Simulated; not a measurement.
## B4C: Quadrupolar parameters

The cell is a Materials Project structure (computed, not necessarily an observed phase), atoms as given.

Space group R-3m:H (No. 166); a = 5.6335, c = 12.0774 Å, γ = 120.00°.

| site | Wyckoff | site symmetry | x | y | z |
| --- | --- | --- | --- | --- | --- |
| B1 | 18h | .m | 0.6681 | 0.8341 | 0.6405 |
| B7 | 18h | .m | 0.7840 | 0.8920 | 0.8861 |
| C13 | 6c | 3m | 0.0000 | 0.0000 | 0.6099 |
| C15 | 3b | -3m | 0.0000 | 0.0000 | 0.5000 |

One atom of each set is listed; the run and its k-mesh use a cell of 15 atoms with edges of 5.18, 5.18, 5.18 Å.

Level of theory: DFT, PBE, plane waves and PAW (field gradients read without the response of the frozen cores, which leaves them typically 4 to 6 % off), scalar-relativistic, 420 eV cutoff, Γ-centred 7×7×7 k-points, Fermi–Dirac smearing 0.05 eV.

V_zz is the principal component of the electric field gradient with the largest magnitude, η = (V_xx − V_yy)/V_zz and C_Q = eQV_zz/h.

¹¹B: I = 3/2, Q = 40.59 mb. Nuclear quadrupole moments: year-2017 set (Pyykkö).

| site | atoms | first shell | V_xx, V_yy, V_zz (10²¹ V/m²) | η | C_Q (MHz) |
| --- | --- | --- | --- | --- | --- |
| B1 | 6 | 1 C at 1.66 Å, 5 B at 1.75–1.79 Å | -0.29, -0.31, 0.60 | 0.03 | 0.588 |
| B7 | 6 | 6 B at 1.71–1.83 Å | 0.61, 0.72, -1.32 | 0.08 | -1.30 |
| C13 | 2 | 1 C at 1.33 Å, 3 B at 1.66 Å | 0.086, 0.086, -0.17 | 0.00 | – |
| C15 | 1 | 2 C at 1.33 Å, angle 180° | 4.03, 4.03, -8.06 | 0.00 | – |

An axis of threefold or higher order runs through C13 and C15, so V_zz lies along it and η is zero.

C has no stable isotope with a ground-state quadrupole moment in the table, so no C_Q is given.

The largest force is 0.3 eV/Å, so the atoms aren't at the calculated equilibrium and relaxing them would move these values.

Hardware: 1 thread of Intel Xeon Platinum 8488C (Sapphire Rapids) (x86_64; 16 cores open to the job, memory cap 3.0 GiB, no GPU), a shared host with a load of 0.1 a core. Wall time 11 s, CPU time 10 s, peak memory 0.51 GiB.
